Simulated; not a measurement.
**TlI: stationary points along a deformation path**

These are results of DFT r2SCAN, scalar-relativistic, plane waves, PAW, not measurements. Cutoff 500 eV, Γ-centred 6×6×6 k-points, Gaussian smearing of 0.05 eV. Spin–orbit coupling is left out, which can shift energies with elements as heavy as these. No spin polarisation. Energies are free energies at this smearing, counted from the undisturbed cell; pressure is positive in compression.

Zero of the scan (as given, not relaxed at this level; it stands at 0.6 GPa, and it needn't be the usual structure):

```
Tl I
1.0
     2.29100   -6.46000    0.00000
     2.29100    6.46000    0.00000
     0.00000    0.00000    5.25100
Tl I
2 2
Direct
  0.60800 0.39200 0.25000
  0.39200 0.60800 0.75000
  0.86670 0.13330 0.25000
  0.13330 0.86670 0.75000
```

At fixed volume and fractional coordinates, lengths along (0.000, 0.000, 1.000) are scaled against those across it; ρ is that ratio over its starting value. V = 38.857 Å³/atom. Δσ is the stress along the axis less the mean stress across it (compression positive).

| ρ | ΔE (meV/atom) | Δσ (GPa) | space group |
| --- | --- | --- | --- |
| 0.800 | 50.5 | 2.57 | Cmcm |
| 0.850 | 28.2 | 1.98 | Cmcm |
| 0.920 | 8.1 | 1.13 | Cmcm |
| 0.960 | 2.1 | 0.60 | Cmcm |
| 1.000 | 0.0 | 0.04 | Cmcm |
| 1.050 | 2.5 | -0.70 | Cmcm |
| 1.100 | 10.7 | -1.48 | Cmcm |
| 1.200 | 42.9 | -3.14 | Cmcm |
| 1.300 | 94.7 | -4.91 | Cmcm |

**Question.** How does the stress give the slope of the energy, and where is the energy stationary?

**Answer.** Along the path d ln(length) is 2/3 d ln ρ on the axis and −1/3 d ln ρ across it, so dE/d ln ρ = −(2/3) V Δσ: the energy falls with ρ where Δσ is positive. Δσ vanishes or changes sign between ρ = 1.000 and 1.050, a minimum (near 1.00 by linear interpolation). Pairs of stationary points between two samples would go unseen, and could change a minimum read from distant neighbours into a maximum.

**Question.** Integrate that slope from ρ = 1 to 0.850 by the trapezoid rule.

**Answer.** With V/N in Å³ and 1 eV/Å³ = 160.2 GPa the slopes at ρ = 1.000, 0.960, 0.920, 0.850 are -7, -97, -182, -321 meV/atom per unit of ln ρ. The steps add 2.1 + 5.9 + 19.9 = 28.0 meV/atom, against 28.2 from the energies; the trapezoid rule misses the curvature of the slope within each step.

Forces appear on the atoms along this scan, and letting them relax would lower the energy and soften the response.

Cost: 9 runs of about 4.4 core-minutes in all, on Arm Neoverse V2 (shared hosts).